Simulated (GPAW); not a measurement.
# InTe (Pm-3m) in GPAW: equation of state

How stiff is InTe in PBE, and what volume does it want? The cell is scaled to several volumes.

Program: GPAW 26.7.0. These are calculated values, not measurements. Logs are shortened: lines on timing, memory, paths and dates and some standing lists are left out, and cuts for length are marked. The log counts tension as positive stress, the text compression.

### 1 The structure

The structure is cubic, space group Pm-3m (No. 221). Conventional cell: a = 3.882 Å, b = 3.882 Å, c = 3.882 Å, α = 90.00°, β = 90.00°, γ = 90.00°. Te (site symmetry m-3m) has 8 In at 3.36 Å as nearest neighbours. In (site symmetry m-3m) has 8 Te at 3.36 Å as nearest neighbours.

The cell comes from a database or a generator and needn't be the stable form of this composition.

### 2 Equation of state, PBE

File run.py:

```python
from ase import Atoms
from ase.eos import EquationOfState
from ase.io import Trajectory
from ase.units import GPa
from gpaw import GPAW, PW

atoms = Atoms(['Te', 'In'],
              cell=[[3.882356, 0.0, 0.0],
                    [0.0, 3.882356, 0.0],
                    [0.0, 0.0, 3.882356]],
              scaled_positions=[[0.5, 0.5, 0.5],
                                [0.0, 0.0, 0.0]],
              pbc=True)

traj = Trajectory('eos.traj', 'w')
volumes, energies = [], []
for x in [0.94, 0.96, 0.98, 1.0, 1.02, 1.04, 1.06]:
    a = atoms.copy()
    a.set_cell(atoms.cell * x**(1 / 3), scale_atoms=True)
    calc = GPAW(mode=PW(600),
                xc='PBE',
                kpts={'size': (7, 7, 7), 'gamma': True},
                occupations={'name': 'fermi-dirac', 'width': 0.05},
                nbands=18,
                convergence={'density': 1e-05, 'energy': 1e-05},
                maxiter=150,
                txt=f'eos-{x:.2f}.txt')
    a.calc = calc
    energies.append(a.get_potential_energy(force_consistent=True))
    volumes.append(a.get_volume())
    p = -a.get_stress()[:3].mean() / GPa
    calc.write(f'eos-{x:.2f}.gpw')
    traj.write(a)
    print(f'{x:.2f} {volumes[-1]:10.4f} A^3 {energies[-1]:14.6f} eV {p:9.3f} GPa', flush=True)

v0, e0, B = EquationOfState(volumes, energies, eos='birchmurnaghan').fit()
print(f'V0 = {v0:.4f} A^3, E0 = {e0:.6f} eV, B0 = {B / GPa:.2f} GPa')
```

Potentials or basis: GPAW PAW data sets (gpaw-data 1.2.1), pw.

Run with:

```bash
$ OMP_NUM_THREADS=1 python run.py
```

Standard output:

```text
__  _  _
 | _ |_)|_||  |
 |__||  | ||/\| - 26.7.0

Input parameters:
  mode=PW(ecut=600.0),
  convergence={'density': 1e-05, 'energy': 1e-05},
  kpts=MonkhorstPack(size=(7, 7, 7), gamma=True),
  maxiter=150,
  nbands=18,
  occupations=Occupations(name='fermi-dirac', width=0.05),
  xc=XC(name='PBE')

Diagonalizing LCAO Hamiltonian
Converting LCAO to pw mode
   .--------.
  /|        |
 * |        |
 | |        |
 | |  Te    |
 | .--------.
 |/        /
 In-------*

Atoms  # Å, Bohr magnetons
|   | symbol |        x |        y |        z |    initial magnetic moments |
|---|--------|----------|----------|----------|-----------------------------|
| 0 |     Te | 1.901551 | 1.901551 | 1.901551 | ( 0.0000,  0.0000,  0.0000) |
| 1 |     In | 0.000000 | 0.000000 | 0.000000 | ( 0.0000,  0.0000,  0.0000) |

Unit cell  # Å
| periodic |        x |        y |        z |  lengths |    angles |
|----------|----------|----------|----------|----------|-----------|
|      yes | 3.803102 | 0.000000 | 0.000000 | 3.803102 | 90.000000 |
|      yes | 0.000000 | 3.803102 | 0.000000 | 3.803102 | 90.000000 |
|      yes | 0.000000 | 0.000000 | 3.803102 | 3.803102 | 90.000000 |

Number of symmetries: 48
Symmetry operations  # r_c * U_cc + t_c -> r_c
|    | kind |            matrix            |
|----|------|------------------------------|
|  0 |  E   |  1, 0, 0,  0, 1, 0,  0, 0, 1 |
|  1 |  σ   |  1, 0, 0,  0, 1, 0,  0, 0,-1 |
|  2 |  σ   |  1, 0, 0,  0, 0, 1,  0, 1, 0 |
|  3 |  C4  |  1, 0, 0,  0, 0, 1,  0,-1, 0 |
|  4 |  C4  |  1, 0, 0,  0, 0,-1,  0, 1, 0 |
|  5 |  σ   |  1, 0, 0,  0, 0,-1,  0,-1, 0 |
|  6 |  σ   |  1, 0, 0,  0,-1, 0,  0, 0, 1 |
|  7 |  C2  |  1, 0, 0,  0,-1, 0,  0, 0,-1 |
|  8 |  σ   |  0, 1, 0,  1, 0, 0,  0, 0, 1 |
|  9 |  C2  |  0, 1, 0,  1, 0, 0,  0, 0,-1 |
| 10 |  C3  |  0, 1, 0,  0, 0, 1,  1, 0, 0 |
| 11 |  S6  |  0, 1, 0,  0, 0, 1, -1, 0, 0 |
| 12 |  S6  |  0, 1, 0,  0, 0,-1,  1, 0, 0 |
| 13 |  C3  |  0, 1, 0,  0, 0,-1, -1, 0, 0 |
| 14 |  C4  |  0, 1, 0, -1, 0, 0,  0, 0, 1 |
| 15 |  S4  |  0, 1, 0, -1, 0, 0,  0, 0,-1 |
| 16 |  C3  |  0, 0, 1,  1, 0, 0,  0, 1, 0 |
| 17 |  S6  |  0, 0, 1,  1, 0, 0,  0,-1, 0 |
| 18 |  σ   |  0, 0, 1,  0, 1, 0,  1, 0, 0 |
| 19 |  C4  |  0, 0, 1,  0, 1, 0, -1, 0, 0 |
| 20 |  C2  |  0, 0, 1,  0,-1, 0,  1, 0, 0 |
| 21 |  S4  |  0, 0, 1,  0,-1, 0, -1, 0, 0 |
| 22 |  S6  |  0, 0, 1, -1, 0, 0,  0, 1, 0 |
| 23 |  C3  |  0, 0, 1, -1, 0, 0,  0,-1, 0 |
| 24 |  S6  |  0, 0,-1,  1, 0, 0,  0, 1, 0 |
| 25 |  C3  |  0, 0,-1,  1, 0, 0,  0,-1, 0 |
| 26 |  C4  |  0, 0,-1,  0, 1, 0,  1, 0, 0 |
| 27 |  σ   |  0, 0,-1,  0, 1, 0, -1, 0, 0 |
| 28 |  S4  |  0, 0,-1,  0,-1, 0,  1, 0, 0 |
| 29 |  C2  |  0, 0,-1,  0,-1, 0, -1, 0, 0 |
| 30 |  C3  |  0, 0,-1, -1, 0, 0,  0, 1, 0 |
| 31 |  S6  |  0, 0,-1, -1, 0, 0,  0,-1, 0 |
| 32 |  C4  |  0,-1, 0,  1, 0, 0,  0, 0, 1 |
| 33 |  S4  |  0,-1, 0,  1, 0, 0,  0, 0,-1 |
| 34 |  S6  |  0,-1, 0,  0, 0, 1,  1, 0, 0 |
| 35 |  C3  |  0,-1, 0,  0, 0, 1, -1, 0, 0 |
| 36 |  C3  |  0,-1, 0,  0, 0,-1,  1, 0, 0 |
| 37 |  S6  |  0,-1, 0,  0, 0,-1, -1, 0, 0 |
| 38 |  σ   |  0,-1, 0, -1, 0, 0,  0, 0, 1 |
| 39 |  C2  |  0,-1, 0, -1, 0, 0,  0, 0,-1 |
| 40 |  σ   | -1, 0, 0,  0, 1, 0,  0, 0, 1 |
| 41 |  C2  | -1, 0, 0,  0, 1, 0,  0, 0,-1 |
| 42 |  C2  | -1, 0, 0,  0, 0, 1,  0, 1, 0 |
| 43 |  S4  | -1, 0, 0,  0, 0, 1,  0,-1, 0 |
| 44 |  S4  | -1, 0, 0,  0, 0,-1,  0, 1, 0 |
| 45 |  C2  | -1, 0, 0,  0, 0,-1,  0,-1, 0 |
| 46 |  C2  | -1, 0, 0,  0,-1, 0,  0, 0, 1 |
| 47 |  i   | -1, 0, 0,  0,-1, 0,  0, 0,-1 |

BZ-sampling:
  Number of BZ points: 343
  Number of IBZ points: 20

  Monkhorst-Pack size: [7, 7, 7]
  Monkhorst-Pack shift: [0, 0, 0]

K-points  # in reciprocal-cell coordinates
|     |                                coordinates |     weight |
|-----|--------------------------------------------|------------|
|   0 | (  0.00000000,   0.00000000,   0.00000000) | 0.00291545 |
|   1 | (  0.14285714,   0.00000000,   0.00000000) | 0.01749271 |
|   2 | (  0.14285714,   0.14285714,   0.00000000) | 0.03498542 |
|   3 | (  0.14285714,   0.14285714,   0.14285714) | 0.02332362 |
|   4 | (  0.28571429,   0.00000000,   0.00000000) | 0.01749271 |
|   5 | (  0.28571429,   0.14285714,   0.00000000) | 0.06997085 |
|   6 | (  0.28571429,   0.14285714,   0.14285714) | 0.06997085 |
|   7 | (  0.28571429,   0.28571429,   0.00000000) | 0.03498542 |
|   8 | (  0.28571429,   0.28571429,   0.14285714) | 0.06997085 |
|   9 | (  0.28571429,   0.28571429,   0.28571429) | 0.02332362 |
| ... |                                            |            |
|  19 | (  0.42857143,   0.42857143,   0.42857143) | 0.02332362 |

Plane wave coefficients: 1850
Cutoff: 600.0 eV

Spin-components: 1 (collinear spins)
Bands:           18
Projectors:      11
Spin-degeneracy: 2
Datatype:        complex128

Parallelization:
  kpt:    1
  domain: 1
  band:   1

Density:
  Valence electrons: 19.0
  Components: 1
  Grid points: [24 24 24]
  Charge: 0.0  # |e|

Potential:
  Grid points: [24 24 24]

species:
  Te:
    name:    Tellurium
    Z:       52.0
    valence: 6
    core:    46
    charge:  0.0  # [|e|]
    compensation charges:
      type: gauss
      rc: 0.36  # [Å]
      lmax: 2
    cutoffs:
      filter: 2.09  # [Å]
      core: 3.17  # [Å]
    projectors
    | kind |    occ | energy [eV] | rcut [Å] |
    |------|--------|-------------|----------|
    |   5s |  2.000 |     -15.089 |    1.180 |
    |   5p |  4.000 |      -5.955 |    1.196 |
    |    s |        |      12.123 |    1.180 |
    |    p |        |      21.256 |    1.196 |
    |    d |        |       0.000 |    1.238 |

    Using partial waves for Te as LCAO basis

  In:
    name:    Indium
    Z:       49.0
    valence: 13
    core:    36
    charge:  0.0  # [|e|]
    compensation charges:
      type: gauss
      rc: 0.36  # [Å]
      lmax: 2
    cutoffs:
      filter: 2.09  # [Å]
      core: 2.48  # [Å]
    projectors
    | kind |    occ | energy [eV] | rcut [Å] |
    |------|--------|-------------|----------|
    |   5s |  2.000 |      -8.203 |    1.185 |
    |   5p |  1.000 |      -2.521 |    1.244 |
    |   4d | 10.000 |     -18.629 |    1.148 |
    |    s |        |      19.008 |    1.185 |
    |    p |        |      24.691 |    1.244 |
    |    d |        |       8.583 |    1.148 |

    Using partial waves for In as LCAO basis

Reference energy: -344766.103094  # eV

eigensolver:
  PPCG
  Converge bands: occupied
  niter=2

density mixing:
  MSR1-Mixer
  Pratt-step length: 0.05
  Maximum mixing coefficient: 0.75
  Old densities: 10
  SVD Regularization: 0.005
  Good broyden scale: 1.0
  Trust region scale: 1.0
  Backstep threshold: 4.0
  History deletion threshold: 6.0
  Fourier metric: weight=20.0, sigma=0.015

occupation numbers:
  Fermi-Dirac:
    width: 0.0500  # eV

poisson solver:
  ecut: 4800.0  # eV

xc functional:
  name: PBE with 2 nearest neighbor stencil

convergence criteria:
- Maximum integral of absolute [dens]ity change: 1e-05 electrons / valence electron
- Maximum [total energy] change in last 3 cyles: 1e-05 eV / valence electron
- Maximum integral of absolute [eigenst]ate change: 4e-08 eV^2 / valence electron
maximum number of iterations: 150

SCF iterations
|iter     | |      energy | eigst |  dens |
|---------|-|-------------|-------|-------|
|iter:   1| |   -6.183100 | -0.32 |       |
|iter:   2| |   -6.164984 | -2.40 | -1.45 |
|iter:   3| |   -6.099457 | -2.43 | -1.49 |
|iter:   4| |   -6.097825 | -3.57 | -2.03 |
|iter:   5| |   -6.097698 | -4.52 | -2.53 |
|iter:   6| |   -6.097717c| -5.72 | -3.25 |
|iter:   7| |   -6.097720c| -6.76 | -3.78 |
|iter:   8| |   -6.097720c| -7.77c| -4.80 |
|iter:   9| |   -6.097720c| -8.33c| -5.21c|

Converged in 9 steps
Energy contributions relative to reference atoms: (reference = -344766.103094)

Energy contributions:
  Kinetic:          20.386951
  Coulomb:         -18.841217
  Zero:              0.281714
  External:          0.000000
  Xc:               -7.916758
  Entropy:          -0.016819
  Spinorbit:         0.000000
  ----------------------------
  Free energy:      -6.106130
  Extrapolated:     -6.097720

dipole moment: (-12.806197, -12.806197, -12.806197)  # |e|*Ang

Fermi level: 7.151
Eigenvalues  # (at kpt = [0.000, 0.000, 0.000])
| band index |      eig [eV] | occ [0-2] |
|------------|---------------|-----------|
|          0 |        -7.366 |     2.000 |
|        ... |               |           |
|          2 |        -7.255 |     2.000 |
|          3 |        -7.255 |     2.000 |
|          4 |        -7.255 |     2.000 |
|          5 |        -5.365 |     2.000 |
|          6 |         3.988 |     2.000 |
|          7 |         5.642 |     2.000 |
|          8 |         5.642 |     2.000 |
|          9 |         5.642 |     2.000 |
|         10 |        11.166 |     0.000 |
|         11 |        11.166 |     0.000 |
|         12 |        14.617 |     0.000 |
|         13 |        14.617 |     0.000 |
|         14 |        14.617 |     0.000 |
|         15 |        19.226 |     0.000 |
|         16 |        19.226 |     0.000 |
|         17 |        19.227 |     0.000 |

No gap
No difference between direct/indirect transitions

Stress tensor  # eV/Ang^3
|         x |         y |         z |
|-----------|-----------|-----------|
| -0.012620 |  0.000000 |  0.000000 |
|  0.000000 | -0.012620 |  0.000000 |
|  0.000000 |  0.000000 | -0.012620 |

# Writing to eos-0.94.gpw (mode='')
```

Wall time 56 s (1 thread of Intel Xeon Platinum 8488C (Sapphire Rapids), shared host); peak memory 0.21 GiB.

What came out:

```
Equilibrium volume : 29.12 Å³/atom (rough: see the caveat)
Bulk modulus       : 35 GPa (rough)
```

Energy against volume, from the lowest point:
```csv
volume (Å³/atom),energy (meV/atom)
27.503,10.44
28.088,4.27
28.674,0.75
29.259,0.00
29.844,1.93
30.429,6.29
31.014,12.79
```

Caveat: the fit is doubtful: noisy points or a state that changes with volume.
